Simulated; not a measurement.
# Nb3Si: stress in a strained cell

Aim: deform Nb3Si (equal xy, yz and zx engineering shear strains of +2 %) and compute stress, forces and field gradients with LAPW, PAW and all-electron datasets made for the crystal.

Computed with an electronic-structure code (DFT LDA, scalar-relativistic, unless a step's input says otherwise).

## Step 1: Starting point

Symmetry: Pm-3m, No. 221, cubic system. The conventional cell has a = 4.220 Å, b = 4.220 Å, c = 4.220 Å, α = 90.00°, β = 90.00°, γ = 90.00°. Nb (site symmetry 4/mmm) has 8 Nb at 2.98 Å and 4 Si at 2.98 Å in its first shell of neighbours. Around Si (site symmetry m-3m) lie 12 Nb at 2.98 Å.

Coordinates:

```xyz
4
Lattice="4.2200 0.0000 0.0000 0.0000 4.2200 0.0000 0.0000 0.0000 4.2200" Properties=species:S:1:pos:R:3 pbc="T T T"
Nb    0.0000    2.1100    2.1100
Nb    2.1100    0.0000    2.1100
Nb    2.1100    2.1100    0.0000
Si    0.0000    0.0000    0.0000
```

Atoms are numbered in the order of the input: Nb1, Nb2, Nb3, Si4.

## Step 2: The deformed structure

Space group Pm-3m before, R-3m after.

## Step 3: Full-potential LAPW

The input, input.yaml:

```yaml
crystal:
  lattice:
    - [4.22, 0.0422, 0.0422]
    - [0.0422, 4.22, 0.0422]
    - [0.0422, 0.0422, 4.22]
  atoms:
    - { symbol: Nb, position: [0.0, 0.5, 0.5] }
    - { symbol: Nb, position: [0.5, 0.0, 0.5] }
    - { symbol: Nb, position: [0.5, 0.5, 0.0] }
    - { symbol: Si, position: [0.0, 0.0, 0.0] }
kpoints:
  mp_grid: { grid: [8, 8, 8] }
  band_path:
    path:
      - [0.0, 0.0, 0.0]
      - [0.5, 0.5, 0.5]
      - [0.5193194925, 0.4806805075, 0.5]
      - [0.5, -0.4806805075, 0.4806805075]
      - [0.5, 0.0, 0.0]
      - [0.0, 0.0, 0.0]
      - [0.4903402537, -0.4903402537, 0.0]
      - [0.5096597463, 0.0, 0.4903402537]
      - [0.5, 0.0, 0.5]
    npoints: 5
scf:
  occupations: { method: fermi_dirac, width: 0.05 }
hamiltonian:
  xc: lda
  pseudopotentials: { kind: all_electron, lapw: { basis_error: 0.001 } }
output:
  forces: true
  stress: true
  eigenvalues: true
```

Command:

```sh
dft run input.yaml --threads 1 --pin off --max-ram 4096MiB --backend cpu --events-out ev --progress --plain --runs-dir out
```

Standard output, shortened:

```text
LAPW: plane waves up to 7.340 Å⁻¹, error target 1.0e-3 eV per atom; small_component_spin mean_spin; Si in spheres of 1.477 Å, 12 of its electrons in bands, Dirac shells []; Nb in spheres of 1.477 Å, 23 of its electrons in bands, Dirac shells []
[...]
Pseudopotentials: kind: all_electron
Pseudopotential: Nb, LAPW, valence charge 23, Koelling and Harmon's equation, gaussian nucleus
Pseudopotential: Si, LAPW, valence charge 12, Koelling and Harmon's equation, gaussian nucleus
Functional definition: SPW92
[...]
Crystal: 4 atoms, lattice volume = 75.129 Å³
Basis set: ecut = 205.2881982201809 eV, 479 PW (Γ), exchange–correlation at level 2
Bands: 49, of which v1, the nominal top of the filled ones, is band 41 counted from 1 (40 counted from 0)
Symmetry: 12 space group operations
Space group: R-3m (ITA 166), of the structure as read, at distance tolerance 4.2e-5 Å
k-points: 65 of 512
[...]
SCF iter   1: F=—  HF=-319375.861479 eV  |F-HF|=—  |Δ(HF+E_count)|=         —  Δρ=4.32e-2  dr2=1.64e0  ethr=2.02e-3  ⟨swp⟩=2.0  Hψ=20606  notcnv=0
[...]
the basis was enlarged: its passes take 942.8 KiB over the memory plan, 1 of 1 planned eigensolver slots
[...]
SCF iter  11: F=-319373.841692 eV  HF=-319373.841692 eV  |F-HF|=4.19e-9  |Δ(HF+E_count)|=   4.28e-8  Δρ=2.61e-6  dr2=6.83e-9  ethr=7.70e-11  ⟨swp⟩=2.0  Hψ=9753  notcnv=0
[...]
NSCF: frozen V_eff on 41 k-points
SCF converged after 11 iterations
Free energy (F): -319373.841692 eV
[...]
E sigma→0 (E₀):  -319373.821052 eV
Entropy (-TS):   -0.041280 eV (-10.320 meV/atom)
Fermi energy:    16.323547 eV
[...]
--- Forces (eV/Å), atoms counted from 1 ---
  atom   1  Nb     0.00000000    -0.00000000     0.00000000
  atom   2  Nb    -0.00000000     0.00000000     0.00000000
  atom   3  Nb     0.00000000     0.00000000    -0.00000000
  atom   4  Si     0.00000000    -0.00000000    -0.00000000
[...]
--- Stress (GPa, compression-positive) ---
      -22.749873      -0.710262      -0.710262
       -0.710262     -22.749873      -0.710262
       -0.710262      -0.710262     -22.749873
  P = ⅓ Tr σ = -22.7499 GPa (-227.499 kbar)
--- Band table (eV; the first three rows and the last of 65) ---
[...]
```

Wall time 33 s (1 thread of Intel Xeon 6975P-C (Granite Rapids), shared host); peak memory 0.66 GiB.

Result: pressure -22.75 GPa; no gap.

## Step 4: PAW with frozen cores

The input, input.yaml:

```yaml
crystal:
  lattice:
    - [4.22, 0.0422, 0.0422]
    - [0.0422, 4.22, 0.0422]
    - [0.0422, 0.0422, 4.22]
  atoms:
    - { symbol: Nb, position: [0.0, 0.5, 0.5] }
    - { symbol: Nb, position: [0.5, 0.0, 0.5] }
    - { symbol: Nb, position: [0.5, 0.5, 0.0] }
    - { symbol: Si, position: [0.0, 0.0, 0.0] }
kpoints:
  mp_grid: { grid: [8, 8, 8] }
scf:
  occupations: { method: fermi_dirac, width: 0.05 }
hamiltonian:
  xc: lda
  pseudopotentials: { kind: paw }
output:
  forces: true
  stress: true
  eigenvalues: true
  efg: { contact_densities: true }
  write_density: true
  write_potential: true
  elf: true
  volumetric_format: npy
```

Command:

```sh
dft run input.yaml --threads 1 --pin off --max-ram 4096MiB --backend cpu --events-out ev --progress --plain --runs-dir out
```

Standard output:

```text
Nb: output.efg is read without spin–orbit coupling, which moves field gradients at and beside such atoms by some per cent and up to a factor of two; PAW files take it under magnetization.noncollinear and magnetization.spin_orbit
Engine: dft
Pseudopotentials: kind: paw
Pseudopotential: Nb, paw, valence charge 13, recommended cutoff 420 eV (normal)
Pseudopotential: Si, paw, valence charge 4, recommended cutoff 420 eV (normal)
[... 1 set-up line as earlier in the session ...]
  exchange = slater_x
  correlation = pw_c
Crystal: 4 atoms, lattice volume = 75.129 Å³
Basis set: ecut = 420 eV, 1431 PW (Γ)
Bands: 26, of which v1, the nominal top of the filled ones, is band 22 counted from 1 (21 counted from 0)
[... 2 set-up lines as earlier in the session ...]
k-points: 65 of 512
Non-local potential: Nb, projectors of the file, l = 0: 3, l = 1: 2, l = 2: 2, l = 3: 1
Non-local potential: Si, projectors of the file, l = 0: 2, l = 1: 2, l = 2: 2
PAW form: soft (Blöchl's): semilocal exchange-correlation on the pseudo side does not see the compensation charge
PAW frozen core: Nb, regenerated for the run's functional, and the local potential with it (the file was generated under x = pbe(κ = 0.804, μ = 0.2195149727645171), c = pbe(β = 0.06672455060314922))
PAW frozen core: Si, regenerated for the run's functional, and the local potential with it (the file was generated under x = pbe(κ = 0.804, μ = 0.2195149727645171), c = pbe(β = 0.06672455060314922))
PAW one-centre angular grid: Nb, 590 points (default); XC on 64 Gauss nodes
PAW one-centre angular grid: Si, 110 points (default); XC on 64 Gauss nodes
Initial density: superposition of atomic densities (neutral atoms: chi_scale 0, normalization atom), corrected by the library's trained network
Initial wavefunctions: pseudopotential atomic-orbital guess
Functional: x = slater, c = lda
SCF iter   1: F=—  HF=-13936.610801 eV  |F-HF|=—  |Δ(HF+E_count)|=         —  Δρ=6.34e-3  dr2=2.41e-2  ethr=1.77e-3  ⟨swp⟩=5.4  Hψ=7091  notcnv=0
preconditioner: auto → Kerker (q_TF=auto, 2.486 Å⁻¹)  [metal: Δε(μ)=0.022 eV  Ē_g=4.002 eV  σ=0.050 eV  W_gap=0.11  n_scr=18 (ndim 8)  ℏωp=18.7 eV  f_vac=0.000  D(μ)=4.84/eV (n_scr^D=56)]
SCF iter   2: F=—  HF=-13936.605220 eV  |F-HF|=—  |Δ(HF+E_count)|=   5.58e-3  Δρ=3.47e-3  dr2=8.10e-3  ethr=5.60e-5  ⟨swp⟩=1.6  Hψ=2282  notcnv=0
SCF iter   3: F=—  HF=-13936.602942 eV  |F-HF|=—  |Δ(HF+E_count)|=   2.28e-3  Δρ=4.06e-4  dr2=1.38e-4  ethr=1.88e-5  ⟨swp⟩=2.0  Hψ=2327  notcnv=0
SCF iter   4: F=—  HF=-13936.602884 eV  |F-HF|=—  |Δ(HF+E_count)|=   5.90e-5  Δρ=5.72e-5  dr2=2.63e-6  ethr=3.21e-7  ⟨swp⟩=2.2  Hψ=2403  notcnv=0
SCF iter   5: F=—  HF=-13936.602885 eV  |F-HF|=—  |Δ(HF+E_count)|=   1.01e-6  Δρ=1.44e-5  dr2=1.33e-7  ethr=6.11e-9  ⟨swp⟩=2.2  Hψ=2184  notcnv=0
SCF iter   6: F=-13936.602885 eV  HF=-13936.602885 eV  |F-HF|=2.58e-9  |Δ(HF+E_count)|=   2.66e-8  Δρ=2.45e-6  dr2=4.05e-9  ethr=2.33e-10  ⟨swp⟩=7.7  Hψ=9712  notcnv=0
SCF 1 converged in 6 iterations: F = -13936.602885 eV  dr2 = 4.05e-9
SCF converged after 6 iterations
Free energy (F): -13936.602885 eV
Harris-Foulkes:  -13936.602885 eV  (|F-HF|=2.58e-9)
Internal energy: -13936.561602 eV  (E = F + TS)
E sigma→0 (E₀):  -13936.582243 eV
Entropy (-TS):   -0.041282 eV (-10.321 meV/atom)
Fermi energy:    14.442932 eV
--- Per-component energies (eV) ---
  E_band       = -306.335999
  E_kinetic    = 1214.196791
  E_local      = -2588.067042  (includes V_loc(G=0)·N_el)
  E_nonlocal   = 398.056337
  E_hartree    = 841.596649
  E_xc         = -573.461749
  E_vxc        = -679.113884  (∫ρ·V_xc dr)
  E_paw        = -9380.707578  (= ΣΔE_a)
  E_vpaw       = -334.602917  (= ΣTr[D̂ρ^β])
  E_aug_tail   = 0.000026  (compensation charges beyond the density's cutoff)
  E_ewald      = -3849.536450
  E_core_change = 1.361414  (= ΣΔE_core)
  E_smearing   = -0.041282  (= −TS)
  E_closure    = 0.000000  (closes the sum)
  Σ components = -13936.602885   (vs F -13936.602885, Δ=0.00e0)
--- Forces (eV/Å), atoms counted from 1 ---
  atom   1  Nb     0.00000000     0.00000000     0.00000000
  atom   2  Nb    -0.00000000     0.00000000     0.00000000
  atom   3  Nb     0.00000000     0.00000000     0.00000000
  atom   4  Si     0.00000000    -0.00000000     0.00000000
  max |Σ_I F_I| component: 2.10e-29 eV/Å
--- Stress (GPa, compression-positive) ---
      -22.743401      -0.710146      -0.710146
       -0.710146     -22.743401      -0.710146
       -0.710146      -0.710146     -22.743401
  P = ⅓ Tr σ = -22.7434 GPa (-227.434 kbar)
--- PAW observables at the nuclei: V_zz in 10²¹ V/m², potentials from the cell's mean, atoms counted from 1 ---
  atom   1  Nb V_zz =    -7.817298   η = 0.2020   by run symmetry: allowed
            electrostatic potential = -6141.255637 V   contact ρ = 538577.068923 e/Å³
  atom   2  Nb V_zz =    -7.817298   η = 0.2020   by run symmetry: allowed
            electrostatic potential = -6141.255637 V   contact ρ = 538577.068923 e/Å³
  atom   3  Nb V_zz =    -7.817298   η = 0.2020   by run symmetry: allowed
            electrostatic potential = -6141.255637 V   contact ρ = 538577.068923 e/Å³
  atom   4  Si V_zz =    +0.925408   η = 0.0000   by run symmetry: allowed
            electrostatic potential = -1367.103438 V   contact ρ = 12690.789216 e/Å³
--- Band table (eV; the first three rows and the last of 65) ---
  k-point 0: bands = ["-40.1904", "-39.9966", "-39.9966", "-16.6384", "-16.5785", "-16.5785", "-16.1645", "-16.1645", "-16.1063", "-15.8404", "-15.7673", "-15.7673", "5.4056", "10.1152", "11.6990", "11.6990", "11.9624", "12.0627", "12.0627", "14.1268", "14.1268", "14.1707", "15.5614", "15.9672", "15.9672", "17.8011"]
  k-point 1: bands = ["-40.1839", "-40.0032", "-39.9966", "-16.6169", "-16.5611", "-16.5583", "-16.1689", "-16.1678", "-16.1131", "-15.8588", "-15.7960", "-15.7789", "5.5397", "10.2487", "11.4699", "11.8721", "11.9842", "12.0625", "12.1094", "13.9715", "14.0144", "14.0389", "15.6299", "16.1648", "16.3181", "17.5849"]
  k-point 2: bands = ["-40.1658", "-40.0214", "-39.9964", "-16.5627", "-16.5133", "-16.4956", "-16.1833", "-16.1781", "-16.1330", "-15.9251", "-15.8556", "-15.8068", "5.9120", "10.4048", "11.0155", "11.9513", "12.0228", "12.2856", "12.3591", "13.9228", "13.9827", "14.0878", "15.2926", "16.6992", "16.8312", "16.9248"]
  k-point 64: bands = ["-40.0750", "-40.0524", "-40.0524", "-16.8078", "-16.5889", "-16.5718", "-16.5718", "-15.8887", "-15.8887", "-15.8762", "-15.7610", "-15.7610", "6.5882", "11.4395", "11.5327", "11.5327", "12.4841", "12.6238", "12.6238", "14.2843", "14.2843", "14.5951", "15.4163", "15.8058", "15.8058", "16.1242"]
```

It took 4.3 s on 1 thread of Intel Xeon 6975P-C (Granite Rapids), shared host; peak memory 0.5 GiB.

Result: pressure -22.74 GPa; no gap; Vzz Nb1 -7.82 (η = 0.20), Si4 0.93 (η = 0.00) (10²¹ V/m²).

The fields are shown in the conventional cell of this run's space group, carried over from its grid by interpolation.

Density in a lattice plane of the grid's cell (edges 5.91 and 5.91 Å, at 0.000 of the third edge), which holds Nb and Si.

Ten even steps from ' ' (0.04 e/Å³) to '@' (5.09 e/Å³):
```
                ..++@@@@@@%%==..                
                ::++##%%##==..                  
                ..::----::..                    
                  ....                          
                                                
      ..                    ..                  
..----::..            ..::----::..            ..
**%%##++::          ..==##%%##==::          ..--
@@@@@@++::        ..++%%@@@@@@++::        ::++%%
%%@@%%==..      ..==%%@@%%@@%%==..      ..==%%@@
@@%%++::        ::++@@@@@@%%++..        ::++@@@@
**--..          ::==##%%##==..          ::++##%%
....            ..::----::..            ..::----
                    ..                    ..    
                                                
                            ....                
                      ..::----::..              
                    ..==##%%##++::              
                  ..==%%@@@@@@++..              
                ..--%%@@%%@@%%--..              
```
Columns run along the first of these edges and rows up along the second, over one cell in 24 and 20 even steps from the bottom left corner. Atoms in the plane (fractional): Nb at (0.00, 0.50), Nb at (0.50, 0.50), Nb at (0.50, 1.00), Si at (0.00, 0.00).

ELF in the same plane.

Values, 12 rows by 12 columns:
```
0.37 0.69 0.60 0.18 0.53 0.75 0.73 0.52 0.17 0.59 0.72 0.37
0.73 0.60 0.41 0.27 0.40 0.54 0.40 0.27 0.41 0.60 0.73 0.72
0.31 0.18 0.27 0.33 0.29 0.29 0.32 0.27 0.17 0.31 0.60 0.59
0.21 0.53 0.40 0.29 0.46 0.29 0.40 0.53 0.21 0.17 0.41 0.17
0.70 0.75 0.54 0.29 0.29 0.53 0.73 0.73 0.53 0.27 0.27 0.52
0.05 0.73 0.40 0.32 0.40 0.73 0.05 0.73 0.40 0.32 0.40 0.73
0.70 0.52 0.27 0.27 0.53 0.73 0.73 0.53 0.29 0.29 0.54 0.75
0.21 0.17 0.41 0.17 0.21 0.53 0.40 0.29 0.46 0.29 0.40 0.53
0.31 0.59 0.60 0.31 0.17 0.27 0.32 0.29 0.29 0.33 0.27 0.18
0.73 0.72 0.73 0.60 0.41 0.27 0.40 0.54 0.40 0.27 0.41 0.60
0.37 0.37 0.72 0.59 0.17 0.52 0.73 0.75 0.53 0.18 0.60 0.69
0.51 0.37 0.73 0.31 0.21 0.70 0.05 0.70 0.21 0.31 0.73 0.37
```
Columns run along the first of these edges and rows up along the second, over one cell in 12 and 12 even steps from the bottom left corner. Atoms in the plane (fractional): Nb at (0.00, 0.50), Nb at (0.50, 0.50), Nb at (0.50, 1.00), Si at (0.00, 0.00).

Both are smooth fields of the valence electrons: close to the nuclei they are not physical.

Outside the cores ELF peaks at 0.75 in the shell around Si, 1.1 Å from Si; 0.51 between the atoms, 2.1 Å from Nb.

## Step 5: All-electron PAW on datasets made for the crystal

input.yaml, as its differences from that of step 4:

```diff
@@ -16,3 +16,3 @@
   xc: lda
-  pseudopotentials: { kind: paw }
+  pseudopotentials: { kind: all_electron, datasets: crystal }
 output:
@@ -22,5 +22 @@
   efg: { contact_densities: true }
-  write_density: true
-  write_potential: true
-  elf: true
-  volumetric_format: npy
```

Command:

```sh
dft run input.yaml --threads 1 --pin off --max-ram 4096MiB --backend cpu --events-out ev --progress --plain --runs-dir out
```

Standard output, shortened:

```text
[...]
band count auto-derived: 35 (N_el = 43.0; filled up to band 22; 26 by the electrons, moments and atoms)
Nb: output.efg is read without spin–orbit coupling, which moves field gradients at and beside such atoms by some per cent and up to a factor of two; PAW files take it under magnetization.noncollinear and magnetization.spin_orbit
[...]
[... 1 set-up line as earlier in the session ...]
Pseudopotential: Nb, paw, valence charge 13, recommended cutoff 240 eV (normal), Koelling and Harmon's equation, gaussian nucleus
Pseudopotential: Si, paw, valence charge 4, recommended cutoff 240 eV (normal), Koelling and Harmon's equation, gaussian nucleus
[... 1 set-up line as earlier in the session ...]
[...]
Crystal: 4 atoms, lattice volume = 75.129 Å³
Basis set: ecut = 240 eV, 631 PW (Γ)
Bands: 35, of which v1, the nominal top of the filled ones, is band 22 counted from 1 (21 counted from 0)
[... 1 set-up line as earlier in the session ...]
[...]
--- Stress (GPa, compression-positive) ---
      -22.747754      -0.710547      -0.710547
       -0.710547     -22.747754      -0.710547
       -0.710547      -0.710547     -22.747754
  P = ⅓ Tr σ = -22.7478 GPa (-227.478 kbar)
--- PAW observables at the nuclei: V_zz in 10²¹ V/m², potentials from the cell's mean, atoms counted from 1 ---
  atom   1  Nb V_zz =    -8.033415   η = 0.2031   by run symmetry: allowed
            electrostatic potential = -6137.211119 V   contact ρ = 538626.119647 e/Å³
  atom   2  Nb V_zz =    -8.033415   η = 0.2031   by run symmetry: allowed
            electrostatic potential = -6137.211119 V   contact ρ = 538626.119646 e/Å³
  atom   3  Nb V_zz =    -8.033415   η = 0.2031   by run symmetry: allowed
            electrostatic potential = -6137.211119 V   contact ρ = 538626.119645 e/Å³
  atom   4  Si V_zz =    +0.917825   η = 0.0000   by run symmetry: allowed
            electrostatic potential = -1364.074132 V   contact ρ = 12699.585869 e/Å³
--- Band table (eV; the first three rows and the last of 65) ---
[...]
```

Run time: 12 s. Hardware: 1 thread of Intel Xeon 6975P-C (Granite Rapids), shared host; peak memory 0.68 GiB.

In short: pressure -22.75 GPa; no gap; Vzz Nb1 -8.03 (η = 0.20), Si4 0.92 (η = 0.00) (10²¹ V/m²).

## Step 6: Stress and forces compared

Stress (GPa, compression positive):

```csv
method,xx,yy,zz,yz,xz,xy
LAPW,-22.75,-22.75,-22.75,-0.71,-0.71,-0.71
PAW,-22.74,-22.74,-22.74,-0.71,-0.71,-0.71
crystal datasets,-22.75,-22.75,-22.75,-0.71,-0.71,-0.71
```

| method | pressure (GPa) | Vzz Nb1 (10²¹ V/m²) | Vzz Si4 (10²¹ V/m²) | SCF cycles, by the record's count |
| --- | --- | --- | --- | --- |
| LAPW | -22.75 | – | – | 11 |
| PAW | -22.74 | -7.82 | 0.93 | 6 |
| crystal datasets | -22.75 | -8.03 | 0.92 | 9 |

## Step 7: What came out

```
                                 quantity                                                 value
                                 pressure  LAPW -22.75, PAW -22.74, crystal datasets -22.75 GPa
largest shear or deviatoric stress (LAPW)                                              0.71 GPa
```

**Reading.** The largest part of the stress beyond the pressure is 0.71 GPa in size; the atoms are carried along and not relaxed. No run of the undeformed cell stands beside it, so pressure and stress hold what the given cell had before the change, as far as its symmetry allows. PAW: stress within 0.01 GPa of LAPW. Crystal datasets: stress within 0.01 GPa of LAPW.
